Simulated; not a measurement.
## BeNi: all-electron results

```
Be Ni
1.0
     2.58700    0.00000    0.00000
     0.00000    2.58700    0.00000
     0.00000    0.00000    2.58700
Be Ni
1 1
Direct
  0.00000 0.00000 0.00000
  0.50000 0.50000 0.50000
```

Atoms are numbered in the order listed.

Structure from Materials Project entry mp-1033 (possibly hypothetical), not relaxed further.

Spin polarisation is left out, and whether a magnetic state lies lower isn't shown here.

Levels of theory: DFT, PBEsol, all-electron LAPW, scalar-relativistic; DFT, PBEsol, PAW with the program's default frozen-core files, scalar-relativistic.

For LAPW: a Γ-centred 14×14×14 k mesh, Fermi–Dirac smearing of 0.03 eV, basis error target 0.5 meV/atom, no spin polarisation. PAW takes a cutoff of 420 eV at this cell (files made with PBE, cores remade for this functional). The runs share mesh, smearing and spin set-up. Values come from LAPW unless marked.

```json
{
 "Pressure at this cell": "-1.00 GPa",
 "Band gap": "none: bands cross the Fermi level, a metal",
 "Density of states at the Fermi level (0.2 eV bin)": "0.87 states/eV per cell",
 "Löwdin charges (with 0.80 e of the cell spilling out of the atomic basis, so their sizes and signs hang on that basis)": "Be1 0.92, Ni2 -0.12 e",
 "Bader charges (from the PAW run)": "Be1 +1.46, Ni2 -1.46 e",
 "Volume per atom": "8.66 Å³"
}
```

Of two timed runs behind this (inputs of 2 atoms), the shorter needed 12 s of wall time and the longer 16 s, on one thread of Arm Neoverse V2. Launch command: `dft run input.yaml --threads 1 --pin off --max-ram 2048MiB --backend cpu --events-out ev --progress --plain --runs-dir out`. The hosts were shared, so the times are rough. The program was a development build.
